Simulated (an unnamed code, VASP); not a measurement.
**Cross-check of Ba2MnMoO6 between VASP and the unnamed code**

Wanted: the spread between two codes on one cell, functional and k mesh. Of the first pair: The two relaxations start from unlike cells of this crystal (the structure described is the unnamed code's start), so only their ends are compared.

Calculated with the unnamed code; plane waves, with VASP 6.6.1 beside it; PBEsol and PBEsol, DFT+U.

**1. The structure**

Symmetry: Fm-3m, No. 225, cubic system. Conventional cell: a = 8.168 Å, b = 8.168 Å, c = 8.168 Å, α = 90.00°, β = 90.00°, γ = 90.00°. Ba has 12 O at 2.89 Å nearest. Nearest to Mn lie 6 O at 2.16 Å. Nearest to Mo lie 6 O at 1.93 Å. Nearest to O lie 1 Mo at 1.93 Å and 1 Mn at 2.16 Å and 4 Ba at 2.89 Å. Farther neighbours and most contacts between anions are not listed.

Structure file:

```cif
data_structure
_symmetry_space_group_name_H-M 'P 1'
_symmetry_Int_Tables_number 1
_cell_length_a 5.7756
_cell_length_b 5.7756
_cell_length_c 5.7756
_cell_angle_alpha 60.000
_cell_angle_beta 60.000
_cell_angle_gamma 60.000
_cell_volume 136.23
loop_
_atom_site_label
_atom_site_type_symbol
_atom_site_fract_x
_atom_site_fract_y
_atom_site_fract_z
_atom_site_occupancy
Ba1 Ba 0.25000 0.25000 0.25000 1
Ba2 Ba 0.75000 0.75000 0.75000 1
Mn3 Mn 0.00000 0.00000 0.00000 1
Mo4 Mo 0.50000 0.50000 0.50000 1
O5 O 0.73570 0.26430 0.26430 1
O6 O 0.26430 0.73570 0.26430 1
O7 O 0.26430 0.73570 0.73570 1
O8 O 0.73570 0.26430 0.73570 1
O9 O 0.26430 0.26430 0.73570 1
O10 O 0.73570 0.73570 0.26430 1
```

**2. The unnamed code: relaxation of cell and atoms, PBEsol**

The unnamed code runs on its PAW soft_1 files.

The relaxed volume is the usual yardstick between codes: in a stiff, nearly cubic crystal its relative difference is about their pressure difference at one cell divided by the bulk modulus.

Input file input.yaml:

```yaml
crystal:
  lattice:
    - [0.0, 4.084, 4.084]
    - [4.084, 0.0, 4.084]
    - [4.084, 4.084, 0.0]
  atoms:
    - { symbol: Ba, position: [0.25, 0.25, 0.25] }
    - { symbol: Ba, position: [0.75, 0.75, 0.75] }
    - { symbol: Mn, position: [0.0, 0.0, 0.0], spin: 4.0 }
    - { symbol: Mo, position: [0.5, 0.5, 0.5], spin: 1.0 }
    - { symbol: O, position: [0.7357, 0.2643, 0.2643] }
    - { symbol: O, position: [0.2643, 0.7357, 0.2643] }
    - { symbol: O, position: [0.2643, 0.7357, 0.7357] }
    - { symbol: O, position: [0.7357, 0.2643, 0.7357] }
    - { symbol: O, position: [0.2643, 0.2643, 0.7357] }
    - { symbol: O, position: [0.7357, 0.7357, 0.2643] }
magnetization:
  spin_polarized: true
kpoints:
  mp_grid: { grid: [6, 6, 6] }
scf:
  occupations: { method: fermi_dirac, width: 0.05 }
hamiltonian:
  xc: pbesol
  pseudopotentials: { kind: paw, paw: { folder: soft_1 }, xc_functional: pbe }
relax:
  f_tol: 0.01
  max_steps: 60
  cell: { stress_tol: 0.02 }
output:
  forces: true
  stress: true
  write_density: true
  write_potential: true
  elf: true
  volumetric_format: npy
```

On the command line:

```bash
> dft run input.yaml --threads 4 --pin off --max-ram 16384MiB --backend cpu --events-out ev --progress --plain --runs-dir out
```

Numbers of over 12 decimals in the logs are rounded to 6 here.

The log of the run:

```text
Engine: dft, aarch64-unknown-linux-gnu
Pseudopotentials: kind: paw
Pseudopotential: Ba, paw, valence charge 10, recommended cutoff 420 eV (normal), soft_1/Ba.paw
Pseudopotential: Mn, paw, valence charge 15, recommended cutoff 420 eV (normal), soft_1/Mn.paw
Pseudopotential: Mo, paw, valence charge 14, recommended cutoff 420 eV (normal), soft_1/Mo.paw
Pseudopotential: O, paw, valence charge 6, recommended cutoff 420 eV (normal), soft_1/O.paw
Functional definition: PBEsol
  exchange = pbesol_x
  correlation = pbesol_c
Crystal: 10 atoms, lattice volume = 136.235 Å³
Basis set: ecut = 420 eV, 2685 PW (Γ), exchange–correlation on 80×80×80 points (8 copies of the dense FFT grid, shifted against one another)
Bands: 55, of which v1, the nominal top of the filled ones, is band 43 counted from 1 (42 counted from 0)
Symmetry: 48 space group operations
Space group: Fm-3m (ITA 225), of the structure as read, at distance tolerance 5.1e-5 Å
Magnetic group: BNS 225.116 (UNI 1618), of the structure as read, at distance tolerance 5.1e-5 Å
k-points: 16 of 216
Non-local potential: Ba, projectors of the file, l = 0: 3, l = 1: 2, l = 2: 2, l = 3: 2
Non-local potential: Mn, projectors of the file, l = 0: 3, l = 1: 2, l = 2: 3, l = 3: 1
Non-local potential: Mo, projectors of the file, l = 0: 3, l = 1: 2, l = 2: 2, l = 3: 1
Non-local potential: O, projectors of the file, l = 0: 2, l = 1: 2, l = 2: 1
PAW form: soft (Blöchl's): semilocal exchange-correlation on the pseudo side does not see the compensation charge
PAW frozen core: Ba, regenerated for the run's functional, and the local potential with it (the file was generated under x = pbe(κ = 0.804, μ = 0.219515), c = pbe(β = 0.066725))
PAW frozen core: Mn, regenerated for the run's functional, and the local potential with it (the file was generated under x = pbe(κ = 0.804, μ = 0.219515), c = pbe(β = 0.066725))
PAW frozen core: Mo, regenerated for the run's functional, and the local potential with it (the file was generated under x = pbe(κ = 0.804, μ = 0.219515), c = pbe(β = 0.066725))
PAW frozen core: O, regenerated for the run's functional, and the local potential with it (the file was generated under x = pbe(κ = 0.804, μ = 0.219515), c = pbe(β = 0.066725))
PAW one-centre angular grid: Ba, 194 points (default); XC on 64 Gauss nodes
PAW one-centre angular grid: Mn, 590 points (default); XC on 64 Gauss nodes
PAW one-centre angular grid: Mo, 590 points (default); XC on 64 Gauss nodes
PAW one-centre angular grid: O, 110 points (default); XC on 64 Gauss nodes
Initial density: superposition of atomic densities (chi_scale 0.1, normalization cell, long waves kept (reshape's long-wave potential 0.01 eV rms))
Starting moments: Σ|m| = 5 μB on 2 of 10 sites
Initial wavefunctions: pseudopotential atomic-orbital guess
Functional: x = pbesol(κ = 0.804, μ = 0.123457), c = pbesol(β = 0.046)
SCF iter   1: F=—  HF=-23868.796443 eV  |F-HF|=—  |Δ(HF+E_count)|=         —  Δρ=8.40e-2 (↑8.40e-2 ↓4.39e-2)  dr2=3.83e1  dr2_m=8.86e-1  M=4.836 μB ∫|m|=4.840 μB  β_m=0.30  ethr=3.10e-3  ⟨swp⟩=11.3  Hψ=8653  notcnv=0  defer=2
Mixer restart at iter 1: flushing history
preconditioner: auto → Kerker (q_TF=auto, 2.522 Å⁻¹)  [metal: Δε(μ)=0.015 eV  Ē_g=11.463 eV  σ=0.050 eV  W_gap=0.07  n_scr=26 (ndim 8)  ℏωp=25.6 eV  f_vac=0.000  D(μ)=1.66/eV (n_scr^D=8)]
spin=Collinear: Kerker preconditioning applied to the charge; magnetization (m = ρ↑ − ρ↓) channel mixes plain (no charge-response kernel on spin).
SCF iter   2: F=—  HF=-23868.467930 eV  |F-HF|=—  |Δ(HF+E_count)|=   3.29e-1  Δρ=5.12e-2 (↑5.12e-2 ↓2.80e-2)  dr2=1.77e1  dr2_m=4.36e-1  M=4.912 μB ∫|m|=4.925 μB  β_m=0.52  ethr=3.10e-3  ⟨swp⟩=3.4  Hψ=3896  notcnv=0  defer=138
SCF iter   3: F=—  HF=-23865.782212 eV  |F-HF|=—  |Δ(HF+E_count)|=    2.69e0  Δρ=1.45e-2 (↑1.45e-2 ↓1.03e-2)  dr2=1.71e0  dr2_m=2.72e-2  M=4.971 μB ∫|m|=4.992 μB  β_m=0.55  ethr=3.10e-3  ⟨swp⟩=4.7  Hψ=4591  notcnv=0  defer=132
SCF iter   4: F=—  HF=-23865.435404 eV  |F-HF|=—  |Δ(HF+E_count)|=   3.47e-1  Δρ=1.04e-2 (↑1.04e-2 ↓6.78e-3)  dr2=3.36e-1  dr2_m=2.11e-2  M=4.810 μB ∫|m|=4.846 μB  β_m=0.78  ethr=2.01e-3  ⟨swp⟩=4.9  Hψ=3596  notcnv=0  defer=123
SCF iter   5: F=—  HF=-23865.791765 eV  |F-HF|=—  |Δ(HF+E_count)|=   3.56e-1  Δρ=3.63e-3 (↑3.01e-3 ↓3.63e-3)  dr2=5.28e-2  dr2_m=4.63e-3  M=4.706 μB ∫|m|=4.742 μB  β_m=0.77  ethr=3.96e-4  ⟨swp⟩=5.0  Hψ=3960  notcnv=0  defer=119
SCF iter   6: F=—  HF=-23865.790678 eV  |F-HF|=—  |Δ(HF+E_count)|=         —  Δρ=1.84e-3 (↑1.27e-3 ↓1.84e-3)  dr2=1.52e-2  dr2_m=1.41e-3  M=4.683 μB ∫|m|=4.726 μB  β_m=0.77  ethr=6.22e-5  ⟨swp⟩=2.1  Hψ=2812  notcnv=0  defer=117
Mixer restart at iter 6: flushing history
[...]
spin=Collinear: Kerker preconditioning applied to the charge; magnetization (m = ρ↑ − ρ↓) channel mixes plain (no charge-response kernel on spin).
SCF iter   2: F=—  HF=-23865.976848 eV  |F-HF|=—  |Δ(HF+E_count)|=   4.92e-7  Δρ=2.41e-6 (↑2.41e-6 ↓2.36e-6)  dr2=7.55e-9  dr2_m=5.70e-10  M=3.278 μB ∫|m|=4.106 μB  β_m=0.54  ethr=4.42e-11  ⟨swp⟩=2.8  Hψ=3185  notcnv=0
SCF iter   3: F=—  HF=-23865.976848 eV  |F-HF|=—  |Δ(HF+E_count)|=   3.51e-9  Δρ=1.16e-6 (↑1.16e-6 ↓1.15e-6)  dr2=1.58e-9  dr2_m=3.18e-11  M=3.278 μB ∫|m|=4.106 μB  β_m=0.71  ethr=8.88e-12  ⟨swp⟩=2.5  Hψ=2618  notcnv=0
SCF iter   4: F=—  HF=-23865.976848 eV  |F-HF|=—  |Δ(HF+E_count)|=   2.42e-9  Δρ=4.85e-7 (↑4.85e-7 ↓2.71e-7)  dr2=6.86e-10  dr2_m=4.88e-11  M=3.278 μB ∫|m|=4.106 μB  β_m=0.86  ethr=1.85e-12  ⟨swp⟩=2.0  Hψ=2387  notcnv=0
SCF iter   5: F=—  HF=-23865.976848 eV  |F-HF|=—  |Δ(HF+E_count)|=  7.17e-10  Δρ=2.63e-7 (↑2.63e-7 ↓2.53e-7)  dr2=5.51e-10  dr2_m=1.31e-11  M=3.278 μB ∫|m|=4.106 μB  β_m=0.93  ethr=1.00e-12  ⟨swp⟩=1.9  Hψ=2524  notcnv=0
SCF iter   6: F=—  HF=-23865.976848 eV  |F-HF|=—  |Δ(HF+E_count)|=  3.38e-10  Δρ=2.52e-7 (↑2.52e-7 ↓2.03e-7)  dr2=4.27e-10  dr2_m=7.28e-12  M=3.278 μB ∫|m|=4.106 μB  β_m=0.96  ethr=1.00e-12  ⟨swp⟩=1.7  Hψ=1975  notcnv=0
SCF iter   7: F=—  HF=-23865.976848 eV  |F-HF|=—  |Δ(HF+E_count)|=  2.55e-11  Δρ=6.30e-8 (↑6.30e-8 ↓6.05e-8)  dr2=2.73e-11  dr2_m=4.86e-13  M=3.278 μB ∫|m|=4.106 μB  β_m=0.93  ethr=1.00e-12  ⟨swp⟩=1.8  Hψ=2144  notcnv=0
SCF iter   8: F=—  HF=-23865.976848 eV  |F-HF|=—  |Δ(HF+E_count)|=  1.09e-11  Δρ=5.70e-8 (↑5.70e-8 ↓1.62e-8)  dr2=5.65e-12  dr2_m=1.10e-12  M=3.278 μB ∫|m|=4.106 μB  β_m=0.97  ethr=1.00e-12  ⟨swp⟩=1.1  Hψ=1763  notcnv=0
SCF iter   9: F=—  HF=-23865.976848 eV  |F-HF|=—  |Δ(HF+E_count)|=  3.64e-12  Δρ=3.12e-8 (↑3.12e-8 ↓1.14e-8)  dr2=1.39e-12  dr2_m=3.56e-13  M=3.278 μB ∫|m|=4.106 μB  β_m=0.98  ethr=1.00e-12  ⟨swp⟩=1.0  Hψ=1760  notcnv=0
SCF iter  10: F=-23865.976848 eV  HF=-23865.976848 eV  |F-HF|=0.00e0  |Δ(HF+E_count)|=  3.64e-12  Δρ=4.16e-8 (↑4.16e-8 ↓2.60e-8)  dr2=6.96e-12  dr2_m=2.51e-13  M=3.278 μB ∫|m|=4.106 μB  ethr=1.00e-12  ⟨swp⟩=3.0  Hψ=5666  notcnv=0
the starting moments were not kept: 1 of 2 ended reversed and 1 kept their direction, counting a site from 0.1 μB. The largest reversed, site 3 (counted from 0, in the order of the report's site_moments_mub), started with +1.0 μB and closes at -2.0e-1 μB in its sphere.
SCF 10 converged in 10 iterations: F = -23865.976848 eV  dr2 = 6.96e-12
relax step  10: F+E_penalty+E_count = -23865.97684833 eV  Δ(F+E_penalty+E_count) = +6.528e-4 eV  max|allowed force component| = 5.884e-4 eV/Å  Δτ_max = 0.0000 Å  P = -0.004 GPa  Ω = 126.966 Å³  stress off target by 4.04e-3 GPa  SCF on the basis re-selected at this cell (its energy is not comparable with the rows above)  (10 SCF iters)
basis re-selected at this cell: Δ(F+E_penalty+E_count) = +6.528e-4 eV, ΔP = -0.005 GPa vs the last step (what re-selecting the basis moved, of the pressure what is left beyond the Pulay correction that the steps carried, after the strain that the cell walked since its last selection, with what the two solves' SCF thresholds leave and, on support functions, any second-order correction that the steps lacked; it is no m [...]
SCF converged after 10 iterations
Magnetization: 3.2779 μB (44.1389 up, 40.8611 down)
Absolute magnetization: 4.1175 μB (∫|ρ↑−ρ↓|, with the PAW one-centre terms)
Spin contamination: 0.4229 ħ² per cell (⟨S²⟩ above its minimum at these occupations)
Per-site moments (μB) at R_I (Å): [(-0.00349034, 1.163681), (-0.00349034, 1.163681), (3.095023, 0.838488), (-0.197150, 0.807056), (0.022954, 0.807056), (0.022954, 0.807056), (0.022954, 0.807056), (0.022954, 0.807056), (0.022954, 0.807056), (0.022954, 0.807056)]
Free energy (F): -23865.976848 eV
Harris-Foulkes:  -23865.976848 eV  (|F-HF|=0.00e0)
Internal energy: -23865.951583 eV  (E = F + TS)
E sigma→0 (E₀):  -23865.964215 eV
Entropy (-TS):   -0.025266 eV (-2.527 meV/atom)
Fermi energy:    13.226518 eV
--- Per-component energies (eV) ---
  E_band       = -334.336839
  E_kinetic    = 2067.805613
  E_local      = -6130.307778  (includes V_loc(G=0)·N_el)
  E_nonlocal   = 1111.801523
  E_hartree    = 2313.847179
  E_xc         = -1103.961824
  E_vxc        = -1163.259575  (∫ρ·V_xc dr)
  E_paw        = -15610.105784  (= ΣΔE_a)
  E_vpaw       = -848.075749  (= ΣTr[D̂ρ^β])
  E_aug_tail   = 0.004672  (compensation charges beyond the density's cutoff)
  E_ewald      = -6515.928737
  E_core_change = 0.893553  (= ΣΔE_core)
  E_smearing   = -0.025266  (= −TS)
  E_closure    = 0.000000  (closes the sum)
  Σ components = -23865.976848   (vs F -23865.976848, Δ=0.00e0)
--- Forces (eV/Å), atoms counted from 1 ---
  atom   1  Ba    -0.00000000    -0.00000000    -0.00000000
  atom   2  Ba     0.00000000     0.00000000     0.00000000
  atom   3  Mn     0.00000000     0.00000000    -0.00000000
  atom   4  Mo     0.00000000    -0.00000000    -0.00000000
  atom   5  O      0.00058843    -0.00000000     0.00000000
  atom   6  O     -0.00000000     0.00058843    -0.00000000
  atom   7  O     -0.00058843     0.00000000     0.00000000
  atom   8  O      0.00000000    -0.00058843     0.00000000
  atom   9  O      0.00000000    -0.00000000     0.00058843
  atom  10  O      0.00000000     0.00000000    -0.00058843
  max |Σ_I F_I| component: 2.67e-17 eV/Å
--- Stress (GPa, compression-positive) ---
       -0.004045       0.000000      -0.000000
       -0.000000      -0.004045      -0.000000
       -0.000000      -0.000000      -0.004045
  P = ⅓ Tr σ = -0.0040 GPa (-0.040 kbar)
--- Band table (eV; the first three rows and the last of 32) ---
  k-point 0 ↑: bands = [... 39 lower, 10.5127, 10.7216, 10.7216, 10.7216, 12.3051, 12.3051, 14.0988, 14.0988, ... 8 higher]
  k-point 1 ↑: bands = [... 39 lower, 10.6365, 10.8512, 10.8822, 10.8822, 12.6962, 12.6962, 14.0395, 14.0601, ... 8 higher]
  k-point 2 ↑: bands = [... 39 lower, 10.4169, 11.1623, 11.2891, 11.2891, 13.3537, 13.3537, 13.9001, 13.9504, ... 8 higher]
  k-point 15 ↓: bands = [... 39 lower, 10.5653, 12.9537, 13.8062, 14.1329, 14.5697, 14.6234, 14.7354, 15.1662, ... 8 higher]
--- Relaxed structure (8 steps of the walk, 8 accepted, 2 SCFs on fresh bases) ---
  F+E_penalty+E_count = -23865.97684833 eV   max|allowed force component| = 5.884e-4 eV/Å   (the final SCF, on the basis selected at the relaxed cell)
  cell:  # Å, volume = 126.9657 Å³
    - [0, 3.989197, 3.989197]
    - [3.989197, 0, 3.989197]
    - [3.989197, 3.989197, 0]
  atoms:
    - { symbol: Ba, position: [0.25, 0.25, 0.25] }
    - { symbol: Ba, position: [0.75, 0.75, 0.75] }
    - { symbol: Mn, position: [1.766739828083017e-18, 4.420168014662988e-19, -1.018098758932889e-18] }
    - { symbol: Mo, position: [0.5, 0.5, 0.5] }
    - { symbol: O, position: [0.745225, 0.254775, 0.254775] }
    - { symbol: O, position: [0.254775, 0.745225, 0.254775] }
    - { symbol: O, position: [0.254775, 0.745225, 0.745225] }
    - { symbol: O, position: [0.745225, 0.254775, 0.745225] }
    - { symbol: O, position: [0.254775, 0.254775, 0.745225] }
    - { symbol: O, position: [0.745225, 0.745225, 0.254775] }
```

Elapsed: 57 s, on 4 threads of Arm Neoverse V1, shared host; peak memory 0.68 GiB.

Reading the cycles: dr2 is the Hartree energy of the density residual (eV), the measure of convergence; HF is the Harris–Foulkes estimate of the energy, which meets the free energy F at convergence.

(Part 1 of 3 ends here.)

[Lines on the potential files, build, host, timing and source positions are cut from VASP's logs without a mark.]

[Logs are printed without paths, hosts, clocks, repeated set-up lines and the standing remarks that a program may print on its own settings, such as how far it seeks lower states.]

[Hosts, paths, dates, database ids (printed as entryN), source tags and the programs' standing remarks are cut or masked in the printed files.]

[VASP runs that did not converge can be left out without a line of their own.]
